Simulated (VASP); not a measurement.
Write the native input for VASP 6.6.1 that does the following.

- Task: relaxation of cell and atoms
- Functional: PBEsol
- Potentials or basis: VASP PAW PBE potentials, release 64 (Li_sv, Ta_pv, O)
- Cutoff: 600 eV
- k mesh: 6 × 6 × 6
- Occupations: gaussian, width 0.03 eV
- Spin: no spin polarisation
- Further INCAR settings: ALGO = Normal; EDIFF = 1e-06; IBRION = 2; EDIFFG = -0.01; NSW = 90; ISIF = 3

The structure of LiTaO3 lies in POSCAR:

```
LiTaO3
1.0
    2.5770000000      1.4878316437      4.5943333333
   -2.5770000000      1.4878316437      4.5943333333
    0.0000000000     -2.9756632874      4.5943333333
Li Ta O
2 2 6
Direct
    0.2808000000      0.2808000000      0.2808000000
    0.7808000000      0.7808000000      0.7808000000
    0.0009000000      0.0009000000      0.0009000000
    0.5009000000      0.5009000000      0.5009000000
    0.1192700000      0.3637000000      0.7264300000
    0.7264300000      0.1192700000      0.3637000000
    0.3637000000      0.7264300000      0.1192700000
    0.2264300000      0.8637000000      0.6192700000
    0.8637000000      0.6192700000      0.2264300000
    0.6192700000      0.2264300000      0.8637000000
```

The input as run:

INCAR

```
SYSTEM = LiTaO3
  ALGO = Normal
  EDIFF = 1E-6
  EDIFFG = -0.01
  ENCUT = 600
  GGA = PS
  IBRION = 2
  ISIF = 3
  ISMEAR = 0
  KPAR = 4
  LASPH = .True.
  LCHARG = .False.
  LREAL = .False.
  LWAVE = .False.
  NELM = 80
  NSW = 90
  PREC = Accurate
  SIGMA = 0.03
```

KPOINTS

```
k-points
0
Gamma
  6 6 6
  0 0 0
```

Potentials or basis: VASP PAW PBE potentials, release 64 (Li_sv, Ta_pv, O).

Command:

```bash
$ cat potpaw_PBE.64/Li_sv/POTCAR potpaw_PBE.64/Ta_pv/POTCAR potpaw_PBE.64/O/POTCAR > POTCAR
$ mpirun -np 4 vasp_std > vasp.out
```

It gave:

```
Relaxed volume                         : 10.50 Å³/atom
Relaxed cell                           : a = 5.467 Å, b = 5.467 Å, c = 5.467 Å, α = 56.07°, β = 56.07°, γ = 56.07°
Space group after relaxing (to 0.05 Å) : R3c (No. 161)
Energy gained by relaxing              : 0.9 meV/atom
Ionic steps                            : 14
Pressure after relaxing                : 0.1 GPa
Largest force after relaxing           : 0.009 eV/Å
Band gap on the k mesh                 : 3.71 eV, indirect (least direct gap 3.74 eV)
```

Caveat: the cutoff is under 1.25 times the usual one of these potentials, so pressure, stress and relaxed cells hold a basis-set (Pulay) error; the PAW data sets were made with another functional, which shifts forces and pressure a little; spin-orbit coupling is left out, which moves the levels of the heavy elements.

Run time: 3.7 min on 4 MPI ranks on Intel(R) Xeon(R) 6975P-C (Granite Rapids), on a shared host, peak memory 0.41 GiB a rank.
